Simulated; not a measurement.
The calculation used an electronic-structure code, DFT PBE, scalar-relativistic, plane waves, PAW. All cells share a 420 eV cutoff and Γ-centred k meshes spaced at most about 0.3 Å⁻¹ (about 0.25 or finer for metals, 2π included). No spin polarisation in the final relaxations.

All energies are static (0 K, no zero-point motion). Lower structures may exist.

Problem. Order these relaxed structures of Zr3O by energy, lowest first, with the energy over the lowest of them.
A.

```xyz
4
Lattice="4.8170 0.0000 0.0000 -2.4085 4.1717 0.0000 0.0000 0.0000 4.0528" Properties=species:S:1:pos:R:3 pbc="T T T"
Zr    0.0000    2.7811    2.0264
Zr    2.4085    1.3906    2.0264
Zr    0.0000    0.0000    0.0000
O     0.0000    0.0000    2.0264
```

B.

```xyz
4
Lattice="-1.6429 2.3138 4.7497 1.6429 -2.3138 4.7497 1.6429 2.3138 -4.7497" Properties=species:S:1:pos:R:3 pbc="T T T"
Zr    0.0000    2.3138    1.5438
Zr    1.6429    0.0000    3.2059
Zr    1.6429    0.0000    0.0000
O     0.0000    0.0000    4.7497
```

C.

```xyz
4
Lattice="3.2698 0.0000 0.0000 0.0000 3.2698 0.0000 0.0000 0.0000 8.3404" Properties=species:S:1:pos:R:3 pbc="T T T"
Zr    1.6349    1.6349    4.1702
Zr    0.0000    0.0000    6.3889
Zr    0.0000    0.0000    1.9515
O     0.0000    0.0000    0.0000
```

D.

```xyz
8
Lattice="5.6512 0.0000 0.0000 -2.8256 4.8941 0.0000 0.0000 0.0000 5.2156" Properties=species:S:1:pos:R:3 pbc="T T T"
Zr    1.9185    0.0000    0.0000
Zr    0.9593    1.6615    2.6078
Zr   -0.9593    1.6615    0.0000
Zr    3.7326    0.0000    2.6078
Zr    1.8663    3.2326    0.0000
Zr   -1.8663    3.2326    2.6078
O     0.0000    3.2627    1.3039
O     2.8256    1.6314    3.9117
```

Solution. D (0 meV/atom), B (60 meV/atom), C (451 meV/atom), A (991 meV/atom). Forms: D P6_322; B Immm; C P4/mmm; A P6/mmm. Counting Zr atoms around O (those within 1.25 times the shortest such distance or 1.15 times the sum of covalent radii): D has O 6; B has O 6; C has O 2; A has O 2.

The P6_322 cell at 18.0 Å³/atom was relaxed from a cell as deposited in COD. Cells relaxed within their symmetry can be saddle points. Some structure types and database cells were kept out of the candidates from the start, so a known form may be missing.

Time and hardware: 4 of the runs behind this (PBE cell relaxation; inputs of 4 to 8 atoms) took 73 s to 8.6 min of wall time each, on one thread of Arm Neoverse V2. Launch command: `dft run input.yaml --threads 1 --pin off --max-ram 2560MiB --backend cpu --events-out ev --progress --plain --runs-dir out`. The hosts were shared with other jobs. The program was a development build.
